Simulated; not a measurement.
Relaxed bulk CdCl2:

```cif
data_structure
_symmetry_space_group_name_H-M 'R-3m:H'
_symmetry_Int_Tables_number 166
_cell_length_a 3.8201
_cell_length_b 3.8201
_cell_length_c 18.6845
_cell_angle_alpha 90.000
_cell_angle_beta 90.000
_cell_angle_gamma 120.000
_cell_volume 236.13
loop_
_atom_site_label
_atom_site_type_symbol
_atom_site_symmetry_multiplicity
_atom_site_Wyckoff_symbol
_atom_site_fract_x
_atom_site_fract_y
_atom_site_fract_z
_atom_site_occupancy
Cd1 Cd 3 a 0.00000 0.00000 0.00000 1
Cl1 Cl 6 c 0.00000 0.00000 0.74301 1
```

Miller indices refer to the conventional cell of R-3m (No. 166), a = 3.820 Å, b = 3.820 Å, c = 18.684 Å, α = 90.00°, β = 90.00°, γ = 120.00°. The bulk's gap is 3.62 eV.

Computed with DFT PBEsol, scalar-relativistic, plane waves, PAW. Cutoff 420 eV, Gaussian smearing of 0.05 eV, no spin polarisation. A dipole correction acts along the normal.

The surface energy is small: either the cut is weakly bound (this functional has no dispersion correction), or the bulk reference is not the lowest structure.

A relaxed slab with low-index faces, about a nanometre thick, has these properties:

```
Surface energy (mean of both faces) : 0.01 J/m²
Gap of the slab on the mesh         : 3.81 eV
```

(1) Which low-index plane was cut, and which atoms end it?

An odd mesh misses points on the zone edge, so a gap read on it can be too wide.

Results:

(1) The (001) plane, with Cl in the top plane and Cl in the bottom one as cut, before relaxation. The planes from bottom to top: Cl, Cd, Cl, Cl, Cd, Cl.

Wall times, where recorded: PBEsol cell relaxation (3 atoms), 5.7 s on 4 threads of Intel Xeon Platinum 8375C (Ice Lake); PBEsol single point (2 runs, 3 to 6 atoms), 13 to 15 s each on one thread (processor not recorded); PBEsol relaxation (6 atoms), 22 s on one thread (processor not recorded). This isn't a like-for-like benchmark. Some hosts were shared, and the program was a development build.
